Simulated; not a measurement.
GdIn (Pm-3m), DFT, PBE, PAW with the program's default frozen-core files, scalar-relativistic.

Command: `dft run input.yaml --threads 2 --pin off --max-ram 4096MiB --backend cpu --events-out ev --progress --plain --runs-dir out`

```yaml
crystal:
  lattice:
    - [3.83, 0.0, 0.0]
    - [0.0, 3.83, 0.0]
    - [0.0, 0.0, 3.83]
  atoms:
    - { symbol: Gd, position: [0.0, 0.0, 0.0], spin: 7.0 }
    - { symbol: In, position: [0.5, 0.5, 0.5] }
magnetization:
  spin_polarized: true
kpoints:
  mp_grid: { grid: [9, 9, 9] }
scf:
  occupations: { method: tetrahedron }
hamiltonian:
  xc: pbe
  pseudopotentials: { kind: paw }
output:
  forces: true
  stress: true
  eigenvalues: true
  eigenstates:
    nscf_kmesh: { grid: [9, 9, 9] }
    top_band: c42
    magnetocrystalline_anisotropy: {}
```

Q: How does this run end?

A: The program refused the input. The force-theorem output refuses tetrahedron occupations.
```
Error: output.eigenstates.magnetocrystalline_anisotropy with scf.occupations.method: tetrahedron|tetrahedron_uncorrected — the magnetisation that the coupling raises across the run's is a sum over pairs of states by fillings that are a function of the level alone, which those of the tetrahedra are not; fill the bands by a smearing, or drop magnetocrystalline_anisotropy
```

The run behind this (2 atoms in its input) lasted 0.04 s of wall time on 2 threads of Intel Xeon Platinum 8259CL (Skylake/Cascade Lake). The host was shared, so the time is rough. The program was a development build.
